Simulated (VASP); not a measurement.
**PdAu3: single point with PBE**

Crystal: PdAu3.

```
CELL_PARAMETERS angstrom
4.07108 0.00000 0.00000
0.00000 4.07108 0.00000
0.00000 0.00000 4.07108
ATOMIC_POSITIONS crystal
Pd 0.00000 0.00000 0.00000
Au 0.00000 0.50000 0.50000
Au 0.50000 0.00000 0.50000
Au 0.50000 0.50000 0.00000
```

The cell comes from a database or a generator and needn't be the stable form of this composition.

```yaml
Program: VASP 6.6.1
Task: single point
Functional: PBE
Potentials_or_basis: VASP PAW PBE potentials, release 64 (Pd, Au)
Cutoff: 520 eV
k_mesh: 2 × 2 × 2
Occupations: methfessel-paxton, width 0.15 eV
Spin: no spin polarisation
Dipole_correction: no
Further_INCAR_settings: ALGO = Normal; EDIFF = 1e-06; NBANDS = 30
```

| Property | Result |
| --- | --- |
| Pressure | 1.0 GPa |
| Band gap on the k mesh | none (metal or under the smearing width) |

Levels at points of the mesh, in eV from the Fermi level:
| k point | band 19 | band 20 | band 21 | band 22 | band 23 | band 24 |
| --- | --- | --- | --- | --- | --- | --- |
| (0.00, 0.00, 0.00) | -0.46 | -0.46 | -0.46 | 1.75 | 1.75 | 1.75 |
| (0.50, 0.00, 0.00) | -1.53 | -1.48 | -1.32 | -0.47 | 5.21 | 6.66 |
| (0.50, 0.50, 0.00) | -1.76 | -1.73 | 0.06 | 0.06 | 0.65 | 1.18 |
| (0.50, 0.50, 0.50) | -0.80 | -0.80 | -0.68 | -0.10 | -0.10 | -0.10 |

It took 16 s on 1 thread of Intel(R) Xeon(R) Platinum 8375C CPU @ 2.90GHz (Ice Lake) (shared host), peak memory 0.16 GiB.

Caveat: the k mesh is coarse (spacing up to 0.77 Å⁻¹), so the values aren't converged. Spin-orbit coupling is left out, which matters for the levels of Au.
